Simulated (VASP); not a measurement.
# ZrSe: equation of state with PBE

ZrSe:

```xyz
2
Lattice="3.5776 0.0000 0.0000 -1.7888 3.0983 0.0000 0.0000 0.0000 3.6288" Properties=species:S:1:pos:R:3 pbc="T T T"
Zr    0.0000    0.0000    0.0000
Se    0.0000    2.0655    1.8144
```

The cell comes from a database or a generator and needn't be the stable form of this composition.

```
Program             : VASP 6.6.1
Task                : equation of state
Functional          : PBE
Potentials or basis : VASP PAW PBE potentials, release 64 (Zr_sv, Se)
Cutoff              : 520 eV
k mesh              : 9 × 9 × 7
Occupations         : fermi-dirac, width 0.05 eV
Spin                : no spin polarisation
```

```
Equilibrium volume                        : 20.21 Å³/atom
Bulk modulus at fixed shape and positions : 120 GPa
Pressure derivative of the bulk modulus   : 4.5
```

Energy against volume, from the lowest point:
| volume (Å³/atom) | energy (meV/atom) |
| --- | --- |
| 18.905 | 35.53 |
| 19.307 | 16.27 |
| 19.709 | 4.69 |
| 20.111 | 0.00 |
| 20.514 | 1.48 |
| 20.916 | 8.51 |
| 21.318 | 20.49 |

All runs of the series together: 4.3 min on 1 thread of Intel(R) Xeon(R) Platinum 8375C CPU @ 2.90GHz (Ice Lake), on a shared host.

Caveat: the cell was scaled at fixed shape and fractional positions, which overstates the stiffness of a crystal with free parameters, most of all of layers and chains.
